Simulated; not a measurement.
**Convergence of Hf3N2 with the plane-wave cutoff**

Theory: DFT r2SCAN, scalar-relativistic, plane waves, PAW.

```
Hf N
1.0
     1.59403    0.92031    7.96528
    -1.59403    0.92031    7.96528
     0.00000   -1.84063    7.96528
Hf N
3 2
Direct
  0.99907 0.99907 0.99907
  0.77692 0.77692 0.77692
  0.22289 0.22289 0.22289
  0.38752 0.38752 0.38752
  0.50250 0.50250 0.50250
```

The Γ-centred k-mesh is 12×12×12, the occupation rule is Gaussian smearing, 0.1 eV and the spin treatment is unpolarised. The valence charge of the PAW sets is Hf 26, N 5.

The atoms stay fixed while the plane-wave cutoff is varied. ΔE is the energy extrapolated to zero smearing, less that of the reference run (850 eV). The cell isn't necessarily relaxed at this level. Spin–orbit coupling is left out. Pressure is positive in compression and holds a correction for the finite cutoff (Pulay stress).

Times are rough; the reference took 2.2 min on 1 thread of Intel(R) Xeon(R) 6975P-C (Granite Rapids), with other jobs on the host, peak memory 1.6 GiB.

```csv
cutoff (eV),ΔE (meV/atom),P (GPa),largest change of a force component (eV/Å),plane waves at Γ,wall time (s)
150,24182,-1.49,1.201,297,16
200,4840,-8.51,0.235,463,19
250,1032,-2.94,0.067,609,28
300,175,-2.09,0.012,839,32
350,32.4,-1.96,0.023,1039,48
380,12.1,-1.88,0.013,1147,53
460,2.37,-2.02,0.002,1587,67
500,1.89,-2.02,0.002,1775,100
520,1.72,-2.02,0.001,1865,86
600,1.03,-2.04,0.000,2353,95
700,0.48,-2.04,0.000,2921,120
850,0.00,-2.04,0.000,3931,130
```